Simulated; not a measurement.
# SmO: equation of state with PBEsol

Crystal: SmO.

```
Sm O
1.0
     0.00000    2.51600    2.51600
     2.51600    0.00000    2.51600
     2.51600    2.51600    0.00000
Sm O
1 1
Direct
  0.00000 0.00000 0.00000
  0.50000 0.50000 0.50000
```

* Program: an electronic-structure code
* Task: equation of state
* Functional: PBEsol
* Potentials or basis: built-in PAW
* Cutoff: 420 eV
* Density cutoff: 1680 eV
* k mesh: 9 × 9 × 9
* Occupations: fermi-dirac, width 0.05 eV
* Spin: collinear spin, ferromagnetic start
* Starting moments: [5.0, 0.0] μB

* Equilibrium volume: 15.10 Å³/atom
* Bulk modulus: 121 GPa
* Pressure derivative of the bulk modulus: 5.1 (rough: it moves with the points fitted)

Energy against volume, from the lowest point:
| volume (Å³/atom) | energy (meV/atom) |
| --- | --- |
| 14.971 | 0.00 |
| 15.290 | 0.42 |
| 15.608 | 5.66 |
| 15.927 | 14.91 |
| 16.245 | 27.83 |
| 16.564 | 43.92 |
| 16.883 | 62.83 |

All runs of the series together: 46 s on 2 threads of Arm Neoverse V1, on a shared host.

Caveat: without U or exact exchange the f levels are misplaced, which can close gaps and shift moments and volumes. The state reached can hang on the start; a lower one may exist.
